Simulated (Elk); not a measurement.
## CdS: largest V_zz against volume scale

All-electron APW+lo DFT of a crystal at fixed atoms, scaled to volume_scale times the given cell; pressure positive in compression, energy less spherical unpolarised free atoms, largest_vzz the field gradient of largest size among the nuclei. The results are calculated, by Elk 11.2.3 patched.

The cell before it is scaled or strained (space group P6_3mc, No. 186):
```
CdS
1.0
      4.1348     0.0000     0.0000
     -2.0674     3.5808     0.0000
      0.0000     0.0000     6.7490
Cd S
2 2
Direct
  0.33333 0.66667 0.00000
  0.66667 0.33333 0.50000
  0.33333 0.66667 0.38500
  0.66667 0.33333 0.88500
```

Settings of every row: method all-electron APW+lo; functional PBE; relativity scalar; k mesh 7x7x4; filling fermi-dirac; smearing width 0.0272 eV; radius times cutoff 8; density cutoff 16 1/bohr; wave l max 10; potential l max 7; inner l max 3; radial mesh scale 2; empty states per atom 8; radial step 4; loop limit 120; point nuclei yes; added local orbitals S d.

Atom:
```csv
element,start moment (sign of the seed field),sphere radius (Å)
Cd,0,1.2489
Cd,0,1.2489
S,0,1.0584
S,0,1.0584
```

Limits: field gradient without spin-orbit coupling on heavy atoms.

```csv
row,volume scale,V (Å³/atom),largest V_zz (1e21 V/m^2)
1,0.94,23.482,3.552
2,0.96,23.982,3.47
3,0.98,24.482,3.392
4,0.99,24.731,3.354
5,1,24.982,3.317
6,1.01,25.231,3.281
7,1.02,25.481,3.245
8,1.04,25.98,3.176
9,1.06,26.48,?
```

Question: what largest V_zz should row 9 give?

Worked fit of largest V_zz. Take t = volume scale − 0.99. The shown rows have t = -0.05, -0.03, -0.01, 0, 0.01, 0.02, 0.03, 0.05. Least squares give largest V_zz = 3.3541 − 3.756 × t + 3.94 × t² 1e21 V/m^2; a straight line predicts inner rows, each left out in turn, worse (root mean square 0.0029 against 0.0003 1e21 V/m^2). All shown rows lie on it to the printed digit. The withheld row has t = 0.07, so the fit gives 3.3541 − 3.756 × (0.07) + 3.94 × (0.07)² = 3.110 1e21 V/m^2.

The calculation gave 3.11 1e21 V/m^2. The fit meets it to the printed digit. This row lies beyond the range of the fit.

Cost: 9 timed runs behind this (inputs of 4 atoms) took 7.1 to 8.8 min of wall time each (median 7.7 min), on one thread of Arm Neoverse N1 or Arm Neoverse V1. Launch command: `OMP_NUM_THREADS=1 elk`. The hosts were shared with other jobs, which can slow a run.
